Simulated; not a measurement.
## TaRu (Pm-3m), a sublattice moved along a line

Theory: DFT PBEsol, scalar-relativistic, plane waves, PAW. Settings: plane waves to 420 eV, k-mesh 16×16×16 (Γ-centred), Gaussian smearing 0.15 eV. Spin–orbit coupling is left out, which can shift energies with elements as heavy as these. No spin polarisation. Energies are free energies at this smearing, counted from the undisturbed cell; pressure is positive in compression.

Reference structure (as given, not relaxed at this level; it stands at -11.0 GPa, and it needn't be the usual structure):

```
Ta Ru
1.0
     3.18700    0.00000    0.00000
     0.00000    3.18700    0.00000
     0.00000    0.00000    3.18700
Ta Ru
1 1
Direct
  0.50000 0.50000 0.50000
  0.00000 0.00000 0.00000
```

Every Ta atom is moved by x along the Cartesian unit vector (-0.577, -0.577, -0.577); the cell and all other atoms stay fixed. The cell is metallic on the mesh throughout. At -11 GPa the given cell is far from its own equilibrium, so these figures belong to a strongly strained crystal.

```
  x (Å)  ΔE (meV/cell) force along x on the moved atoms (eV/Å) pressure (GPa)
-0.2000           78.9                                     0.88            -8.2
-0.1000           18.0                                     0.37           -10.3
 0.0000            0.0                                     0.00           -11.0
 0.0250              ?                                    -0.09               ?
 0.0500            4.4                                    -0.18           -10.8
 0.0750           10.0                                    -0.27           -10.6
 0.1250           28.6                                    -0.48            -9.9
 0.1500           42.1                                        ?               ?
 0.1750           58.7                                    -0.73            -8.9
```

By symmetry 0.2000 repeats -0.2000, -0.1500 repeats 0.1500, 0.1000 repeats -0.1000, -0.0500 repeats 0.0500 in energy, with the opposite slope along the path.

(1) Give the withheld values.

Results:

(1) ΔE (meV/cell) at x (Å) = 0.0250: 1.1; pressure (GPa) at x (Å) = 0.0250: -10.9; force along x on the moved atoms (eV/Å) at x (Å) = 0.1500: -0.60; pressure (GPa) at x (Å) = 0.1500: -9.4.

Time and hardware: 9 of the runs behind this (PBEsol single point; inputs of 2 atoms) took 6.8 to 32 s of wall time each (median 23 s), on one thread of Arm Neoverse V1 or Intel Xeon Platinum 8259CL (Skylake/Cascade Lake). Launch command: `dft run input.yaml --threads 1 --pin off --max-ram 2560MiB --backend cpu --events-out ev --progress --plain --runs-dir out`. The hosts were shared, and the program was a development build.
